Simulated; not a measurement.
Runs of the program on MnS. The structure is cubic, space group F-43m (No. 216). The conventional cell has a = 4.947 Å, b = 4.947 Å, c = 4.947 Å, α = 90.00°, β = 90.00°, γ = 90.00°. Around Mn (site symmetry -43m) lie 4 S at 2.14 Å. Around S (site symmetry -43m) lie 4 Mn at 2.14 Å. The cell is a database's computed one.

```csv
task,level,potentials or basis,U,cell,k mesh,cutoff (eV),points for each segment of the path,hubbard projectors,double counting,mesh quality,gap on the mesh (eV),pressure (GPa),moment (μB)
band structure,LDA+U,built-in PAW,Mn d U = 4.5 eV,as given,9 × 9 × 9,420,14,ortho-atomic (the default),fll (the default),not flagged,none,46.2,4.53
band structure,r2SCAN,built-in PAW,-,as given,9 × 9 × 9,500,14,-,-,not flagged,none,33.4,3.69
relaxation of cell and atoms,PBEsol,built-in PAW,-,relaxed,9 × 9 × 9,420,-,-,-,not flagged,-,0.0,(a)
band structure,PBE,PseudoDojo stringent (PBE files),-,as given,9 × 9 × 9,1769,14,-,-,not flagged,none,2.9,0.25
single point,PBE,built-in PAW,-,as given,4 × 4 × 4,420,-,-,-,coarse,none,2.9,0.18
```

Alike in all rows: spin collinear, ferromagnetic start; smearing fermi-dirac 0.05 eV.

Problem. Estimate the missing entries.

Solution. (a) 0.21.

Caveats: some runs use coarse meshes; the PAW data sets come from PBE, with cores solved anew for the run's functional, which leaves a small shift of forces and pressure (some runs); semilocal functionals often make such compounds metallic where correlation or magnetic order opens a gap, which also shifts bond lengths (some runs); the moment fell far below its start of 4 μB, so a state of higher moment may lie lower in energy (some runs); the starting moments weren't kept (some runs); the magnetic or orbital state may not be the lowest (some runs); the pressure on the cell as given is tens of GPa (some runs); a cell with one magnetic atom can't hold antiferromagnetic order, which such compounds often take (some runs).

A gap of «none» marks a metal or a gap under the smearing width.

Wall time of the runs with 2 atoms in the input: PBE single point, 1.3 s; LDA+U band structure, 6.2 s; PBEsol cell relaxation, 9 s; r2SCAN band structure, 12 s; PBE band structure, 33 s. They ran on 2 threads of AMD EPYC 7B13 (Zen 3). Launch command: `dft run input.yaml --threads 2 --pin off --max-ram 5120MiB --backend cpu --events-out ev --progress --plain --runs-dir out`. Each time covers all that its run computed. The hosts were shared, and the program was a development build.
